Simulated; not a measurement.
Runs of the program on Tc. Symmetry: P6_3/mmc, No. 194, hexagonal system. The conventional cell has a = 2.739 Å, b = 2.739 Å, c = 8.770 Å, α = 90.00°, β = 90.00°, γ = 120.00°. Tc (site symmetry -6m2) has 12 Tc at 2.70 to 2.74 Å as nearest neighbours. Around Tc (site symmetry -3m) lie 12 Tc at 2.70 to 2.74 Å.

```tsv
task	level	cutoff (eV)	basis error allowed	pressure (GPa)
band structure	r2SCAN	243	0.002 eV/atom	-0.8
band structure	LDA	243	0.002 eV/atom	(a)
single point	PBEsol	262	0.001 eV/atom	-5.3
band structure	PBE	243	0.002 eV/atom	4.3
```

Alike in all rows: potentials or basis all-electron LAPW, scalar-relativistic; no spin polarisation; cell as given; k mesh 11 × 11 × 3; smearing fermi-dirac 0.05 eV.

Problem. Estimate the missing entries.

Solution. (a) -10.6.

Not every run made on this cell is shown here.

Timing: 4 timed runs behind this (inputs of 4 atoms) took 44 to 72 s of wall time each, on 2 threads of Arm Neoverse N1 or Intel Xeon at 2.5 GHz (Skylake/Cascade Lake). The hosts were shared, and the program was a development build.
